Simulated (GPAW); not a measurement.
# BAs (F-43m) in GPAW: notebook

Aim: see how the results for BAs move with the level of theory and the settings. Levels: vdW-DF, PBE, SOGGA, vdW-DF2, PBEint. Tasks: equation of state, band structure.

Everything below comes from runs of GPAW 26.7.0. Logs are shortened: lines on timing, memory, paths and dates and some standing lists are left out, and cuts for length are marked. The log counts tension as positive stress, the text compression.

**Measured values to compare with.**

From “Basic Physical Properties of Cubic Boron Arsenide”, 2019, arxiv:1911.11281, for a bulk crystal of BAs: bulk modulus 148 GPa.

How close the calculation comes is told below.

## Step 1: The crystal as given

Symmetry: F-43m, No. 216, cubic system. Conventional cell: a = 4.777 Å, b = 4.777 Å, c = 4.777 Å, α = 90.00°, β = 90.00°, γ = 90.00°. Around As (site symmetry -43m) lie 4 B at 2.07 Å. B (site symmetry -43m) has 4 As at 2.07 Å as nearest neighbours.

## Step 2: Equation of state, vdW-DF

The input, run.py:

```python
from ase.eos import EquationOfState
from ase.io import Trajectory
from ase.spacegroup import crystal
from ase.units import GPa
from gpaw import GPAW, PW

# As 4c
# B 4a
atoms = crystal(['As', 'B'],
                basis=[[0.25, 0.25, 0.25],
                       [0.0, 0.0, 0.0]],
                spacegroup=216, setting=1,  # F-43m
                cellpar=[4.777, 4.777, 4.777, 90.0, 90.0, 90.0],
                primitive_cell=True)

traj = Trajectory('eos.traj', 'w')
volumes, energies = [], []
for x in [0.94, 0.96, 0.98, 1.0, 1.02, 1.04, 1.06]:
    a = atoms.copy()
    a.set_cell(atoms.cell * x**(1 / 3), scale_atoms=True)
    calc = GPAW(mode=PW(800),
                xc={'name': 'vdW-DF', 'backend': 'libvdwxc'},
                kpts={'size': (8, 8, 8), 'gamma': True},
                occupations={'name': 'fermi-dirac', 'width': 0.05},
                nbands=11,
                convergence={'density': 1e-05, 'energy': 1e-05},
                maxiter=150,
                txt=f'eos-{x:.2f}.txt')
    a.calc = calc
    energies.append(a.get_potential_energy(force_consistent=True))
    volumes.append(a.get_volume())
    calc.write(f'eos-{x:.2f}.gpw')
    traj.write(a)
    print(f'{x:.2f} {volumes[-1]:10.4f} A^3 {energies[-1]:14.6f} eV', flush=True)

v0, e0, B = EquationOfState(volumes, energies, eos='birchmurnaghan').fit()
print(f'V0 = {v0:.4f} A^3, E0 = {e0:.6f} eV, B0 = {B / GPa:.2f} GPa')
```

Potentials or basis: GPAW PAW data sets (gpaw-data 1.2.1), pw.

Command:

```sh
$ OMP_NUM_THREADS=1 python run.py
```

The log of the run:

```text
__  _  _
 | _ |_)|_||  |
 |__||  | ||/\| - 26.7.0

Input parameters:
  mode=PW(ecut=800.0),
  convergence={'density': 1e-05, 'energy': 1e-05},
  kpts=MonkhorstPack(size=(8, 8, 8), gamma=True),
  maxiter=150,
  nbands=11,
  occupations=Occupations(name='fermi-dirac', width=0.05),
  xc=XC(name='vdW-DF', backend='libvdwxc')

Diagonalizing LCAO Hamiltonian
Converting LCAO to pw mode

           As

       B

Atoms  # Å, Bohr magnetons
|   | symbol |        x |        y |        z |    initial magnetic moments |
|---|--------|----------|----------|----------|-----------------------------|
| 0 |     As | 1.169871 | 1.169871 | 1.169871 | ( 0.0000,  0.0000,  0.0000) |
| 1 |      B | 0.000000 | 0.000000 | 0.000000 | ( 0.0000,  0.0000,  0.0000) |

Unit cell  # Å
| periodic |        x |        y |        z |  lengths |    angles |
|----------|----------|----------|----------|----------|-----------|
|      yes | 0.000000 | 2.339741 | 2.339741 | 3.308894 | 60.000000 |
|      yes | 2.339741 | 0.000000 | 2.339741 | 3.308894 | 60.000000 |
|      yes | 2.339741 | 2.339741 | 0.000000 | 3.308894 | 60.000000 |

Number of symmetries: 24
Symmetry operations  # r_c * U_cc + t_c -> r_c
|    | kind |            matrix            |
|----|------|------------------------------|
|  0 |  E   |  1, 0, 0,  0, 1, 0,  0, 0, 1 |
|  1 |  σ   |  1, 0, 0,  0, 0, 1,  0, 1, 0 |
|  2 |  σ   |  1, 0,-1,  0, 1,-1,  0, 0,-1 |
|  3 |  C3  |  1, 0,-1,  0, 0,-1,  0, 1,-1 |
|  4 |  C3  |  1,-1, 0,  0,-1, 1,  0,-1, 0 |
|  5 |  σ   |  1,-1, 0,  0,-1, 0,  0,-1, 1 |
|  6 |  σ   |  0, 1, 0,  1, 0, 0,  0, 0, 1 |
|  7 |  C3  |  0, 1, 0,  0, 0, 1,  1, 0, 0 |
|  8 |  C2  |  0, 1,-1,  1, 0,-1,  0, 0,-1 |
|  9 |  S4  |  0, 1,-1,  0, 0,-1,  1, 0,-1 |
| 10 |  C3  |  0, 0, 1,  1, 0, 0,  0, 1, 0 |
| 11 |  σ   |  0, 0, 1,  0, 1, 0,  1, 0, 0 |
| 12 |  S4  |  0, 0,-1,  1, 0,-1,  0, 1,-1 |
| 13 |  C3  |  0, 0,-1,  0, 1,-1,  1, 0,-1 |
| 14 |  S4  |  0,-1, 1,  1,-1, 0,  0,-1, 0 |
| 15 |  C2  |  0,-1, 1,  0,-1, 0,  1,-1, 0 |
| 16 |  C3  |  0,-1, 0,  1,-1, 0,  0,-1, 1 |
| 17 |  S4  |  0,-1, 0,  0,-1, 1,  1,-1, 0 |
| 18 |  S4  | -1, 1, 0, -1, 0, 1, -1, 0, 0 |
| 19 |  C3  | -1, 1, 0, -1, 0, 0, -1, 0, 1 |
| 20 |  C3  | -1, 0, 1, -1, 1, 0, -1, 0, 0 |
| 21 |  S4  | -1, 0, 1, -1, 0, 0, -1, 1, 0 |
| 22 |  σ   | -1, 0, 0, -1, 1, 0, -1, 0, 1 |
| 23 |  C2  | -1, 0, 0, -1, 0, 1, -1, 1, 0 |

BZ-sampling:
  Number of BZ points: 512
  Number of IBZ points: 29

  Monkhorst-Pack size: [8, 8, 8]
  Monkhorst-Pack shift: [0.0625, 0.0625, 0.0625]

K-points  # in reciprocal-cell coordinates
|     |                                coordinates |     weight |
|-----|--------------------------------------------|------------|
|   0 | (  0.00000000,   0.00000000,   0.00000000) | 0.00195312 |
|   1 | (  0.12500000,   0.12500000,   0.00000000) | 0.01171875 |
|   2 | (  0.12500000,   0.12500000,   0.12500000) | 0.01562500 |
|   3 | (  0.25000000,   0.12500000,   0.12500000) | 0.02343750 |
|   4 | (  0.25000000,   0.25000000,   0.00000000) | 0.01171875 |
|   5 | (  0.25000000,   0.25000000,   0.12500000) | 0.04687500 |
|   6 | (  0.25000000,   0.25000000,   0.25000000) | 0.01562500 |
|   7 | (  0.37500000,   0.25000000,  -0.37500000) | 0.04687500 |
|   8 | (  0.37500000,   0.25000000,   0.12500000) | 0.04687500 |
|   9 | (  0.37500000,   0.25000000,   0.25000000) | 0.04687500 |
| ... |                                            |            |
|  28 | (  0.50000000,   0.50000000,   0.50000000) | 0.00781250 |

Plane wave coefficients: 1363
Cutoff: 800.0 eV

Spin-components: 1 (collinear spins)
Bands:           11
Projectors:      10
Spin-degeneracy: 2
Datatype:        complex128

Parallelization:
  kpt:    1
  domain: 1
  band:   1

Density:
  Valence electrons: 8.0
  Components: 1
  Grid points: [24 24 24]
  Charge: 0.0  # |e|

Potential:
  Grid points: [24 24 24]

species:
  As:
    name:    Arsenic
    Z:       33.0
    valence: 5
    core:    28
    charge:  0.0  # [|e|]
    compensation charges:
      type: gauss
      rc: 0.33  # [Å]
      lmax: 2
    cutoffs:
      filter: 1.87  # [Å]
      core: 2.96  # [Å]
    projectors
    | kind |    occ | energy [eV] | rcut [Å] |
    |------|--------|-------------|----------|
    |   4s |  2.000 |     -14.425 |    1.058 |
    |   4p |  3.000 |      -5.155 |    1.058 |
    |    s |        |      12.786 |    1.058 |
    |    p |        |      22.056 |    1.058 |
    |    d |        |       0.000 |    1.058 |

    Using partial waves for As as LCAO basis

  B:
    name:    Boron
    Z:       5.0
    valence: 3
    core:    2
    charge:  0.0  # [|e|]
    compensation charges:
      type: gauss
      rc: 0.20  # [Å]
      lmax: 2
    cutoffs:
      filter: 1.14  # [Å]
      core: 1.38  # [Å]
    projectors
    | kind |    occ | energy [eV] | rcut [Å] |
    |------|--------|-------------|----------|
    |   2s |  2.000 |      -9.465 |    0.635 |
    |   2p |  1.000 |      -3.568 |    0.635 |
    |    s |        |      17.746 |    0.635 |
    |    p |        |      23.644 |    0.635 |
    |    d |        |       0.000 |    0.635 |

    Using partial waves for B as LCAO basis

Reference energy: -62178.080768  # eV

eigensolver:
  PPCG
  Converge bands: occupied
  niter=2

density mixing:
  MSR1-Mixer
  Pratt-step length: 0.05
  Maximum mixing coefficient: 0.75
  Old densities: 10
  SVD Regularization: 0.005
  Good broyden scale: 1.0
  Trust region scale: 1.0
  Backstep threshold: 4.0
  History deletion threshold: 6.0
  Fourier metric: weight=20.0, sigma=0.015

occupation numbers:
  Fermi-Dirac:
    width: 0.0500  # eV

poisson solver:
  ecut: 6400.0  # eV

xc functional:
  name: vdW-DF with libvdwxc
  Mode: serial
  Semilocal: GGA_X_PBE_R+LDA_C_PW with 2 nearest neighbor stencil
  Local blocksize: 48 x 48 x 48
  PAW datasets: revPBE

convergence criteria:
- Maximum integral of absolute [dens]ity change: 1e-05 electrons / valence electron
- Maximum [total energy] change in last 3 cyles: 1e-05 eV / valence electron
- Maximum integral of absolute [eigenst]ate change: 4e-08 eV^2 / valence electron
maximum number of iterations: 150

SCF iterations
|iter     | |      energy | eigst |  dens |
|---------|-|-------------|-------|-------|
|iter:   1| |  -51.168485 | -0.15 |       |
|iter:   2| |  -51.018881 | -2.30 | -0.68 |
|iter:   3| |  -50.431291 | -1.53 | -0.72 |
|iter:   4| |  -50.430689 | -3.03 | -1.41 |
|iter:   5| |  -50.432174 | -3.83 | -1.84 |
|iter:   6| |  -50.432255 | -5.41 | -2.54 |
|iter:   7| |  -50.432256 | -7.24 | -3.66 |
|iter:   8| |  -50.432256c| -8.12c| -4.21 |
|iter:   9| |  -50.432256c| -8.69c| -5.30c|

Converged in 9 steps
Energy contributions relative to reference atoms: (reference = -62178.080768)

Energy contributions:
  Kinetic:          32.154733
  Coulomb:         -27.918323
  Zero:             -0.014959
  External:          0.000000
  Xc:              -54.653708
  Entropy:          -0.000000
  Spinorbit:         0.000000
  ----------------------------
  Free energy:     -50.432256
  Extrapolated:    -50.432256

dipole moment: (-11.314892, -11.314892, -11.314892)  # |e|*Ang

Fermi level: 9.469
Eigenvalues  # (at kpt = [0.000, 0.000, 0.000])
| band index |      eig [eV] | occ [0-2] |
|------------|---------------|-----------|
|          0 |        -7.064 |     2.000 |
|          1 |         8.822 |     2.000 |
|          2 |         8.822 |     2.000 |
|          3 |         8.822 |     2.000 |
|          4 |        12.265 |     0.000 |
|          5 |        12.265 |     0.000 |
|          6 |        12.265 |     0.000 |
|          7 |        14.407 |     0.000 |
|          8 |        19.219 |     0.000 |
|          9 |        22.270 |     0.000 |
|         10 |        22.271 |     0.000 |

Gap: 1.329 eV
Transition (v -> c):
  (s=0, k=0, n=3, [0.00, 0.00, 0.00]) -> (s=0, k=12, n=4, [0.38, 0.38, 0.00])
Direct/indirect transitions are different
Direct gap: 3.443 eV
Transition at: (s=0, k=0, n=3, [0.00, 0.00, 0.00])
# Writing to eos-0.94.gpw (mode='')
```

It took 52 s on 1 thread of Intel Xeon Platinum 8488C (Sapphire Rapids), shared host; peak memory 0.3 GiB.

Results:

```
Equilibrium volume : 14.49 Å³/atom (rough: see the caveat)
Bulk modulus       : 117 GPa (rough)
```

Energy against volume, from the lowest point:
| volume (Å³/atom) | energy (meV/atom) |
| --- | --- |
| 12.809 | 89.07 |
| 13.081 | 60.11 |
| 13.354 | 37.56 |
| 13.626 | 20.83 |
| 13.899 | 9.36 |
| 14.171 | 2.57 |
| 14.444 | 0.00 |

Caveat: the minimum lies near or beyond the end of the volumes run; the PAW data sets were made with another functional, which shifts forces and pressure a little.

## Step 3: Band structure, PBE

The input, run.py:

```python
from ase.dft.bandgap import bandgap
from ase.io import write
from ase.spacegroup import crystal
from gpaw import GPAW

# As 4c
# B 4a
atoms = crystal(['As', 'B'],
                basis=[[0.25, 0.25, 0.25],
                       [0.0, 0.0, 0.0]],
                spacegroup=216, setting=1,  # F-43m
                cellpar=[4.777, 4.777, 4.777, 90.0, 90.0, 90.0],
                primitive_cell=True)

calc = GPAW(mode='lcao',
            h=0.2,
            basis='sz(dzp)',
            xc='PBE',
            kpts={'size': (8, 8, 8), 'gamma': True},
            occupations={'name': 'fermi-dirac', 'width': 0.05},
            convergence={'density': 1e-05, 'energy': 1e-05},
            maxiter=150,
            txt='gpaw.txt')
atoms.calc = calc
energy = atoms.get_potential_energy()
forces = atoms.get_forces()
calc.write('gs.gpw')
write('result.traj', atoms)
print(f'Energy: {energy:.6f} eV')
print('Forces (eV/A):')
print(forces.round(4))
print('Fermi level:', round(calc.get_fermi_level(), 4), 'eV')
print(f'Gap: {bandgap(calc)[0]:.4f} eV, direct: {bandgap(calc, direct=True)[0]:.4f} eV')

path = atoms.cell.bandpath('GXWKGLUWLK,UX', npoints=100, eps=1e-4)
bs_calc = calc.fixed_density(kpts=path, symmetry='off', txt='bands.txt')
bs = bs_calc.band_structure()
bs.write('bs.json')
print(f'Gap on the path: {bandgap(bs_calc)[0]:.4f} eV')
```

Potentials or basis: GPAW PAW data sets (gpaw-data 1.2.1), lcao:sz(dzp).

Command:

```sh
$ OMP_NUM_THREADS=1 python run.py
```

Run time: 7.7 s. Hardware: 1 thread of Intel Xeon Platinum 8488C (Sapphire Rapids), shared host; peak memory 0.13 GiB.

These settings aren't checked as converged: the numbers below hold their error.

Results:

```
Free energy             : -10.1358 eV
Band gap on the k mesh  : 2.46 eV, indirect (least direct gap 3.87 eV)
Band gap along the path : 2.41 eV, indirect (least direct gap 3.87 eV)
```

Caveat: the real-space grid adds noise to forces; the basis of atomic orbitals isn't converged, which shifts pressures, moduli and gaps.

## Step 4: Equation of state, SOGGA

The input, run.py:

```python
from ase.eos import EquationOfState
from ase.io import Trajectory, read
from ase.units import GPa
from gpaw import GPAW, PW, setup_paths

setup_paths.insert(0, '.')

atoms = read('BAs.cif')

traj = Trajectory('eos.traj', 'w')
volumes, energies = [], []
for x in [0.94, 0.96, 0.98, 1.0, 1.02, 1.04, 1.06]:
    a = atoms.copy()
    a.set_cell(atoms.cell * x**(1 / 3), scale_atoms=True)
    calc = GPAW(mode=PW(800),
                xc='GGA_X_SOGGA+GGA_C_PBE_SOL',
                kpts={'size': (8, 8, 8), 'gamma': True},
                occupations={'name': 'fermi-dirac', 'width': 0.05},
                nbands=11,
                convergence={'density': 1e-05, 'energy': 1e-05},
                maxiter=150,
                txt=f'eos-{x:.2f}.txt')
    a.calc = calc
    energies.append(a.get_potential_energy(force_consistent=True))
    volumes.append(a.get_volume())
    p = -a.get_stress()[:3].mean() / GPa
    calc.write(f'eos-{x:.2f}.gpw')
    traj.write(a)
    print(f'{x:.2f} {volumes[-1]:10.4f} A^3 {energies[-1]:14.6f} eV {p:9.3f} GPa', flush=True)

v0, e0, B = EquationOfState(volumes, energies, eos='birchmurnaghan').fit()
print(f'V0 = {v0:.4f} A^3, E0 = {e0:.6f} eV, B0 = {B / GPa:.2f} GPa')
```

The input, BAs.cif:

```cif
data_BAs
_cell_length_a 3.37784909
_cell_length_b 3.37784909
_cell_length_c 3.37784909
_cell_angle_alpha 60.00000000
_cell_angle_beta 60.00000000
_cell_angle_gamma 60.00000000
_space_group_name_H-M_alt 'P1'
_space_group_name_Hall 'P 1'
_space_group_IT_number 1
loop_
_space_group_symop_operation_xyz
'x,y,z'
loop_
_atom_site_label
_atom_site_type_symbol
_atom_site_symmetry_multiplicity
_atom_site_Wyckoff_symbol
_atom_site_fract_x
_atom_site_fract_y
_atom_site_fract_z
_atom_site_occupancy
As1 As 1 a 0.7500000000 0.7500000000 0.7500000000 1
B1 B 1 a 0.0000000000 0.0000000000 0.0000000000 1
```

Potentials or basis: PAW data sets generated in the run's folder for this functional, pw.

Command:

```sh
$ gpaw-setup -f GGA_X_SOGGA+GGA_C_PBE_SOL As B
$ OMP_NUM_THREADS=1 python run.py
```

Wall time 49 s (1 thread of Intel Xeon Platinum 8488C (Sapphire Rapids), shared host); peak memory 0.21 GiB.

It converged, with:

```
Equilibrium volume                      : 13.59 Å³/atom
Bulk modulus                            : 142 GPa
Pressure derivative of the bulk modulus : 4.1
```

Energy against volume, from the lowest point:
| volume (Å³/atom) | energy (meV/atom) |
| --- | --- |
| 12.809 | 22.01 |
| 13.081 | 8.99 |
| 13.354 | 1.84 |
| 13.626 | 0.00 |
| 13.899 | 2.93 |
| 14.171 | 10.19 |
| 14.444 | 21.33 |

(Part 1 of 2 ends here.)
